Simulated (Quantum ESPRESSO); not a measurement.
CaNi2 under changes of volume

One of the cells (15.073 Å³/atom); the others are scaled copies at fixed shape and fractional positions:

```
Ni Ca
1.0
     0.00000    3.56266    3.56266
     3.56266    0.00000    3.56266
     3.56266    3.56266    0.00000
Ni Ca
4 2
Direct
  0.12500 0.12500 0.62500
  0.12500 0.62500 0.12500
  0.62500 0.12500 0.12500
  0.12500 0.12500 0.12500
  0.75000 0.75000 0.75000
  0.50000 0.50000 0.50000
```

The cell is a database's computed one.

| Property | Result |
| --- | --- |
| Program | Quantum ESPRESSO 7.5 |
| Functional | PBE |
| Potentials or basis | GBRV 1.5 PBE |
| Cutoff | 612 eV |
| Density cutoff | 4898 eV |
| k mesh | 6 × 6 × 6 |
| Occupations | fermi-dirac, width 0.05 eV |
| Spin | collinear spin, ferromagnetic start |
| Starting moments | [1.0, 1.0, 1.0, 1.0, 0.0, 0.0] μB |

| volume (Å³/atom) | energy over the lowest point (meV/atom) | pressure (GPa) |
| --- | --- | --- |
| 14.169 | ? | ? |
| 14.470 | 22.70 | 7.4 |
| 14.772 | 10.87 | 5.0 |
| 15.073 | 3.48 | 2.8 |
| 15.375 | 0.00 | 0.7 |
| 15.676 | 0.06 | -1.0 |
| 15.978 | 3.35 | -2.6 |

Task: What does the run at 14.169 Å³/atom give?

Result: Energy over the lowest point 39.35 meV/atom; pressure 10.2 GPa.

Worked out: A Birch-Murnaghan fit of order 3 (a polynomial in V^(-2/3)) to the other rows has its minimum at 15.52 Å³/atom with B0 = V·E''(V) = 92 GPa and B' = 4.4. It gives 39.34 meV/atom at 14.169 Å³/atom, against the run's 39.35, and -dE/dV = 10.2 GPa, against 10.2.

Energies are extrapolated to zero smearing.

Time and hardware: 7 timed runs behind this (PBE single point; inputs of 6 atoms) needed 2.7 to 4.3 min of wall time each (median 3.4 min), on 2 MPI ranks of Arm Neoverse V1. Launch command: `OMP_NUM_THREADS=1 mpirun -n 2 pw.x -nk 2 -in pw.in > pw.out`. The hosts were shared with other jobs.
